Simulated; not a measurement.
Wires are cut from relaxed bulk YZn (Pm-3m, 22.92 Å³/atom, gap on the mesh 0.00 eV); atoms and period are relaxed, and energies count from that bulk.

Level of theory: DFT PBE, scalar-relativistic, plane waves, PAW.

Plane waves to 420 eV, a k mesh through Γ of 1×1×7 on the computed 14-atom cell and Gaussian smearing (0.05 eV); no spin polarisation.

Start ([110] wire, 14 host atoms a period):

```xyz
14
Lattice="14.1000 0.0000 0.0000 0.0000 18.2000 0.0000 0.0000 0.0000 5.0610" Properties=species:S:1:pos:R:3 pbc="T T T"
Y     7.0500   13.5733    0.0000
Y     7.0500    9.9947    0.0000
Y     7.0500    6.4160    0.0000
Y     4.5195    9.9947    2.5305
Y     4.5195    6.4160    2.5305
Y     9.5805    9.9947    2.5305
Y     9.5805    6.4160    2.5305
Zn    4.5195   11.7840    0.0000
Zn    4.5195    8.2053    0.0000
Zn    9.5805   11.7840    0.0000
Zn    9.5805    8.2053    0.0000
Zn    7.0500   11.7840    2.5305
Zn    7.0500    8.2053    2.5305
Zn    7.0500    4.6267    2.5305
```

Task: Relax it.

Result: The free energy falls by 52 meV/atom.

| Property | Result |
| --- | --- |
| excess energy (eV per host atom) | 0.763 |
| line energy (eV/Å) | 2.262 |
| period (Å) | 4.719 |
| gap on the mesh (eV) | 0 |

Relaxed structure:
```
Y Zn
1.0
    14.10000    0.00000    0.00000
     0.00000   18.20000    0.00000
     0.00000    0.00000    4.71943
Y Zn
7 7
Direct
  0.50000 0.74878 0.00000
  0.50000 0.55036 0.00000
  0.50000 0.34224 0.00000
  0.32136 0.55026 0.50000
  0.32742 0.35483 0.50000
  0.67864 0.55026 0.50000
  0.67258 0.35483 0.50000
  0.34266 0.65112 0.00000
  0.33400 0.44769 0.00000
  0.65734 0.65112 0.00000
  0.66600 0.44769 0.00000
  0.50000 0.65320 0.50000
  0.50000 0.44904 0.50000
  0.50000 0.24859 0.50000
```

Each run keeps its start's symmetry and one magnetic start, so lower states can exist.

It took 3.6 min on 4 threads of AMD EPYC 7R43 64-Core Processor (Zen 3), with other jobs on the host, peak memory 2.5 GiB.